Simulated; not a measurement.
Crystal: CrCl3.

```xyz
8
Lattice="2.9981 1.7309 5.9617 -2.9981 1.7309 5.9617 0.0000 -3.4619 5.9617" Properties=species:S:1:pos:R:3 pbc="T T T"
Cr    0.0000    0.0000    5.9642
Cr    0.0000    0.0000   11.9210
Cl    1.9326    0.1176   10.5879
Cl    1.0681   -1.6149    7.2973
Cl   -1.9326   -0.1176    7.2973
Cl   -0.8645   -1.7325   10.5879
Cl    0.8645    1.7325    7.2973
Cl   -1.0681    1.6149   10.5879
```

The cell is a database's computed one.

Base run:

```yaml
Program: an electronic-structure code
Functional: PBEsol
Potentials_or_basis: built-in PAW
Cutoff: "420 eV (not typed: the program's choice for these potentials)"
k_mesh: 6 × 6 × 6
Occupations: fermi-dirac, width 0.05 eV
Spin: collinear spin, ferromagnetic start
Starting_moments: "[3.0, 3.0, 0.0, 0.0, 0.0, 0.0, 0.0, 0.0] μB"
Hubbard_terms: Cr d U = 8 eV
```

Its results: band gap on the k mesh 2.13 eV, indirect (least direct gap 2.15 eV); pressure 2.6 GPa; net moment 6.00 μB per cell; site moments Cr +3.08; Cl -0.15 μB; largest force 0.384 eV/Å.

Task: After a change of settings the same cell gave: band gap on the k mesh 2.29 eV, indirect (least direct gap 2.33 eV); pressure 0.2 GPa; net moment 6.00 μB per cell; site moments Cr +2.85; Cl -0.08 μB; largest force 0.016 eV/Å. Which change was it?
A. hubbard terms from Cr d U = 8 eV to Cr d U = 1 eV
B. hubbard terms from Cr d U = 8 eV to none; hubbard projectors from ortho-atomic (the default) to none
C. hubbard terms from Cr d U = 8 eV to Cr d U = 4 eV

Result: C.

Caveats: the magnetic or orbital state may not be the lowest; only a ferromagnetic start was run, and an antiferromagnetic order may lie lower in energy; the PAW data sets come from PBE, with cores solved anew for the run's functional, which leaves a small shift of forces and pressure; the density of states is complete only up to the lowest level of the last band computed.

Timing: 8 timed runs behind this (inputs of 8 atoms) took 52 to 83 s of wall time each (median 60 s), on 4 threads of Arm Neoverse V2. Launch command: `dft run input.yaml --threads 4 --pin off --max-ram 11264MiB --backend cpu --events-out ev --progress --plain --runs-dir out`. The hosts were shared with other jobs. The program was a development build.
